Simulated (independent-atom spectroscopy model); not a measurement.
Line intensities are computed for a thin foil, without absorption or detector efficiency. Only a fixed set of main lines is modelled (Kα, Kβ; from Sc Lℓ, Lη, Lα, Lβ1-4,6,15, Lγ1-3; from Gd Mα and Mβ, which are rough), and Siegbahn partners within 80 eV are merged at their weighted mean. Lines under 0.5 % are left out. Conditions: 100 keV beam, spectrum up to 20 keV.

Q: Which composition gives this spectrum?

```
energy (keV)  relative intensity
       0.743                 7.4
       0.760                 1.9
       0.851               100.0
       0.868                27.5
       0.940                 5.3
       2.010                95.6
       2.136                 4.3
       4.633                 1.9
       5.146                0.56
       5.228                47.1
       5.722                20.5
       5.723                 3.1
       5.829                 4.6
       6.090                 7.7
       6.604                 3.5
       6.894                 1.8
       7.472                93.6
       8.265                12.7
```

In this model the signal per atom, relative to the largest, is 1.00 for the peak at 0.851, 0.956 for the peak at 2.010, 0.941 for the peak at 5.228.

A. Nd₂Ni₇P₄
B. NdNi₂P₂
C. Nd₂Ni₁₂P₇
D. NdNiP

A: B. Assignments: 0.743 Ni Lℓ, 0.760 Ni Lη, 0.851 Ni Lα1,2, 0.868 Ni Lβ1, 0.940 Ni Lβ3,4, 2.010 P Kα1,2, 2.136 P Kβ1,3, 4.633 Nd Lℓ, 5.146 Nd Lη, 5.228 Nd Lα1,2, 5.722 Nd Lβ1, 5.723 Nd Lβ4, 5.829 Nd Lβ3, 6.090 Nd Lβ2,15, 6.604 Nd Lγ1, 6.894 Nd Lγ2,3, 7.472 Ni Kα1,2, 8.265 Ni Kβ1,3. Intensity over signal per atom gives Ni 100.0/1.00 ≈ 100, P 95.6/0.956 ≈ 100, Nd 47.1/0.941 ≈ 50, in the ratio 2 : 2 : 1.
